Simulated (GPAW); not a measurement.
The system is CuO.

```
Cu O
1.0
     1.99097   -2.15355    0.00000
     1.99097    2.15355    0.00000
     0.00000    0.00000    5.15593
Cu O
2 2
Direct
  0.50000 0.00000 0.00000
  0.00000 0.50000 0.50000
  0.50000 0.50000 0.25000
  0.50000 0.50000 0.75000
```

Measurements of this composition are mostly on another form, of space group No. 15.

* Program: GPAW 26.7.0
* Task: relaxation of cell and atoms
* Functional: PBEsol
* Dispersion: D3
* Potentials or basis: PAW data sets generated in the run's folder for this functional
* Cutoff: 800 eV
* Basis: pw
* k mesh: 6 × 6 × 4
* Occupations: fermi-dirac, width 0.05 eV
* Spin: no spin polarisation

At the start: pressure -5.6 GPa; volume 11.05 Å³/atom.

Problem. How do energy, volume and symmetry change on relaxing?

Solution. Over 17 steps the energy falls by 6.8 meV/atom and the volume is 10.64 Å³/atom (-3.7 %); space group P4_2/mmc (No. 131, to 0.05 Å).

The path:
```csv
step,energy change (eV),largest force (eV/Å),pressure (GPa),volume (Å³)
1,0.0000,0.0000,-5.56,44.21
2,-0.0053,0.0000,-4.93,44.03
3,-0.0206,0.0001,0.32,42.66
4,-0.0211,0.0000,0.10,42.71
5,-0.0232,0.0001,-0.59,42.82
6,-0.0246,0.0002,-0.83,42.81
7,-0.0251,0.0002,-0.51,42.66
8,-0.0248,0.0002,-0.11,42.54
9,-0.0247,0.0001,0.03,42.51
10,-0.0247,0.0000,0.08,42.50
11,-0.0246,0.0002,0.21,42.48
12,-0.0247,0.0006,0.37,42.46
13,-0.0248,0.0015,0.58,42.44
14,-0.0253,0.0029,0.74,42.43
15,-0.0262,0.0041,0.62,42.48
16,-0.0269,0.0037,0.28,42.55
17,-0.0271,0.0023,0.08,42.58
```

Final structure:
```xyz
4
Lattice="2.0352 -2.0278 0.0000 2.0352 2.0278 0.0000 0.0000 0.0000 5.1587" Properties=species:S:1:pos:R:3 pbc="T T T"
Cu    1.0176   -1.0139    0.0000
Cu    1.0176    1.0139    2.5794
O     2.0352    0.0000    1.2895
O     2.0352    0.0000    3.8692
```

Caveat: with this Cu data set, volumes or pressures lay over 1.5 % or 2 GPa off other programs in two to four cells of ten; the real-space grid changes only in steps as the cell moves; the run has no spin polarisation; pairwise dispersion overbinds metals, which lowers pressure and volume.

Run time: the PBEsol+D3 cell relaxation behind this (4 atoms in its input) took 9.6 min on one thread of Intel Xeon 6975P-C (Granite Rapids). The host was shared with other jobs, which can slow a run.
